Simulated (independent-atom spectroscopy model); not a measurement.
## Rb₂Hg₇: neutron scattering length density

Material: Rb₂Hg₇, density 9.146 g/cm³ (from a DFT-relaxed cell). Computed from tabulated neutron scattering lengths and cross sections; absorption goes as the wavelength, and magnetic scattering is left out.

Wavelength 2.5 Å.

| Item | Value |
| --- | --- |
| Scattering length density | 3.58 × 10⁻⁶ Å⁻² |
| Absorption coefficient | 12.7 cm⁻¹ |
| Incoherent coefficient | 0.165 cm⁻¹ |
| N × coherent cross section (no crystal structure) | 0.540 cm⁻¹ |
| 1/e length, absorption and incoherent | 0.779 mm |
| X-ray scattering length density at Cu Kα (rₑNΣf₁, Henke) | 59.7 × 10⁻⁶ Å⁻² |
